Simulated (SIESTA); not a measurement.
# MnNi3 under changes of volume

One of the cells (11.596 Å³/atom); the others are scaled copies at fixed shape and fractional positions:

```
CELL_PARAMETERS angstrom
3.59300 0.00000 0.00000
0.00000 3.59300 0.00000
0.00000 0.00000 3.59300
ATOMIC_POSITIONS crystal
Ni 0.50000 0.50000 0.00000
Ni 0.50000 0.00000 0.50000
Ni 0.00000 0.50000 0.50000
Mn 0.00000 0.00000 0.00000
```

| Item | Value |
| --- | --- |
| Program | SIESTA 5.4.2 |
| Functional | LDA |
| Potentials or basis | PseudoDojo 0.4 standard (LDA files) |
| Basis | DZP (energy shift 0.003 Ry; two zetas on semicore shells) |
| Grid cutoff | 800 Ry |
| Energy shift | 0.003 Ry |
| k mesh | 5 × 5 × 5 |
| Occupations | fermi-dirac, width 0.05 eV |
| Spin | collinear spin, ferromagnetic start |
| Starting moments | [1.0, 1.0, 1.0, 4.0] μB |

```csv
volume (Å³/atom),energy over the lowest point (meV/atom),pressure (GPa),moment (μB per cell)
10.900,0.00,-12.4,4.24
11.132,20.14,-16.0,4.39
11.364,45.48,-19.2,4.52
11.596,75.20,-22.0,4.64
11.828,108.67,-24.3,4.77
12.060,?,?,?
12.292,184.61,-28.1,5.05
```

Question: What does the run at 12.060 Å³/atom give?

Answer: Energy over the lowest point 145.29 meV/atom; pressure -26.3 GPa; moment 4.91 μB per cell.

Worked out: A Birch-Murnaghan fit of order 3 (a polynomial in V^(-2/3)) to the other rows has no minimum within the range. It gives 145.31 meV/atom at 12.060 Å³/atom, against the run's 145.29, and -dE/dV = -26.3 GPa, against -26.3. A straight line through the other rows of the moment, of slope 0.573 μB per Å³/atom, gives 4.91 μB, against the run's 4.91.

Energies are extrapolated to zero smearing.

Caveats: short orbitals over semicore shells can move pressures by several GPa; the basis of atomic orbitals isn't converged, which shifts pressures, moduli and gaps.

Timing: 7 timed runs behind this (LDA single point; inputs of 4 atoms) took 2.3 to 2.8 min of wall time each (median 2.7 min), on one thread of Arm Neoverse V1. Launch command of the longest: `siesta < MnNi3.fdf > MnNi3.out 2>&1`. The hosts were shared with other jobs, which can slow a run.
